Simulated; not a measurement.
The elements of this relaxed trial crystal are hidden behind letters.

```
lattice vectors (Å)
   6.0614    0.0000    0.0000
   0.0000    7.2237    0.0000
   0.0000    0.0000    6.1685
fractional positions
X 0.0000 0.1770 0.6701
X 0.0000 0.8230 0.6701
Z 0.2459 0.0000 0.3610
Z 0.7541 0.0000 0.3610
Z 0.0000 0.5000 0.9841
Z 0.0000 0.5000 0.4397
```

Method: DFT PBE, scalar-relativistic, plane waves, PAW. Settings of the last relaxation (6-atom cell): 420 eV, 6×6×6 k points, Gaussian smearing of 0.10 eV, no spin polarisation.

```
Space group                              : Pmm2 (No. 25)
Conventional cell                        : a = 6.061 Å, b = 7.224 Å, c = 6.168 Å
Volume per atom                          : 45.02 Å³
Density                                  : 3.48 g/cm³
Energy over the elements                 : +0.40 eV/atom
Gap on the 6×6×6 mesh of the 6-atom cell : 0 eV (a metal)
```

Energies are uncorrected and count from the elements' standard states at the same level.

Q: X is a p-block element of period 3 and Z is a p-block element of period 5. Which elements are they?

A: X = Si, Z = Te, so the formula is SiTe2. Density times volume gives a mean mass of 3.48 × 45.02/1.6605 = 94.4 u per atom, and this set has 94.4 u. Si has 1 Si at 2.56 Å, 3 Te at 2.73–2.74 Å and 1 Te at 3.03 Å; around Te on a site of symmetry m lie 2 Si at 2.74 Å and 2 Te at 2.98–3.08 Å; Te on a site of symmetry mm2 is surrounded by 1 Te at 2.81 Å, 2 Si at 3.03 Å and 1 Te at 3.36 Å; 1 more site not described. Other sets within the hints have nearly the same mass, so mass alone doesn't settle it; this one was computed.

These runs have no spin–orbit coupling, which can matter for Te. Symmetry constrained the relaxation, so the result can be a saddle point. Another cell of SiTe2 relaxed alike, in P-3m1 (a Materials Project cell), lies 0.35 eV/atom lower, so this cell isn't the stable form at this level.

Wall time of the runs, where recorded: PBE single point (6 atoms), 30 s; PBE cell relaxation (3 runs, 3 to 6 atoms), 2.6 to 16 min each. They ran on one thread of Intel Xeon Platinum 8259CL (Skylake/Cascade Lake). Launch command: `dft run input.yaml --threads 1 --pin off --max-ram 2560MiB --backend cpu --events-out ev --progress --plain --runs-dir out`. This isn't a like-for-like benchmark. The hosts were shared, and the program was a development build.
